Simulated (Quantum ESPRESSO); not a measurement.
Input of a Quantum ESPRESSO 7.5 run:

pw.in

```
&CONTROL
  calculation = 'scf'
  prefix = 'pwscf'
  outdir = './tmp'
  pseudo_dir = './pseudo'
  tprnfor = .true.
  tstress = .true.
  disk_io = 'low'
/
&SYSTEM
  ibrav = 0
  nat = 5
  ntyp = 3
  ecutwfc = 56
  ecutrho = 448
  nbnd = 34
  occupations = 'smearing'
  smearing = 'fd'
  degauss = 0.00367493
  nspin = 2
  starting_magnetization(1) = 0
  starting_magnetization(2) = 0.1875
  starting_magnetization(3) = 0
/
&ELECTRONS
  conv_thr = 1d-09
  electron_maxstep = 120
  mixing_beta = 0.3
/
ATOMIC_SPECIES
Sr    87.6200 sr_pbesol_v1.uspp.F.UPF
Fe    55.8450 fe_pbesol_v1.5.uspp.F.UPF
O     15.9990 o_pbesol_v1.2.uspp.F.UPF
CELL_PARAMETERS angstrom
   3.8288137933    0.0000000000    0.0000000000
   0.0000000000    3.8288137933    0.0000000000
   0.0000000000    0.0000000000    3.8288137933
ATOMIC_POSITIONS crystal
Sr     0.0000000000    0.0000000000    0.0000000000
Fe     0.5000000000    0.5000000000    0.5000000000
O      0.5000000000    0.5000000000    0.0000000000
O      0.5000000000    0.0000000000    0.5000000000
O      0.0000000000    0.5000000000    0.5000000000
K_POINTS automatic
7 7 7 0 0 0
```

pp_density.in

```
&INPUTPP
  prefix = 'pwscf'
  outdir = './tmp'
  filplot = 'density.dat'
  plot_num = 0
/
&PLOT
  nfile = 1
  filepp(1) = 'density.dat'
  iflag = 3
  output_format = 6
  fileout = 'density.cube'
/
```

The input pp_potential.in:

```
&INPUTPP
  prefix = 'pwscf'
  outdir = './tmp'
  filplot = 'potential.dat'
  plot_num = 11
/
&PLOT
  nfile = 1
  filepp(1) = 'potential.dat'
  iflag = 3
  output_format = 6
  fileout = 'potential.cube'
/
```

The input pp_spin.in:

```
&INPUTPP
  prefix = 'pwscf'
  outdir = './tmp'
  filplot = 'spin.dat'
  plot_num = 6
/
&PLOT
  nfile = 1
  filepp(1) = 'spin.dat'
  iflag = 3
  output_format = 6
  fileout = 'spin.cube'
/
```

Potentials or basis: GBRV 1.5 PBEsol.

Command:

```console
$ OMP_NUM_THREADS=1 mpirun -n 2 pw.x -nk 2 -in pw.in > pw.out
$ OMP_NUM_THREADS=1 mpirun -n 1 pp.x -in pp_density.in > pp_density.out
$ OMP_NUM_THREADS=1 mpirun -n 1 pp.x -in pp_potential.in > pp_potential.out
$ OMP_NUM_THREADS=1 mpirun -n 1 pp.x -in pp_spin.in > pp_spin.out
```

Predict the absolute moment.

3.66 μB per cell.

What does it give for the band gap on the k mesh?

None (metal or under the smearing width).

What does it give for the pressure?

-4.5 GPa.

Estimate the net moment.

3.60 μB per cell.

Caveat: a cell with one magnetic atom can't hold antiferromagnetic order, which such compounds often take; semilocal functionals often make such compounds metallic where correlation or magnetic order opens a gap, which also shifts bond lengths. With open d or f shells a metallic result of PBEsol can be an artefact of self-interaction; +U or a hybrid may open a gap.

Run time: the PBEsol single point behind this (5 atoms in its input) took 57 s of wall time on 2 MPI ranks of Arm Neoverse V2. The host was shared with other jobs.
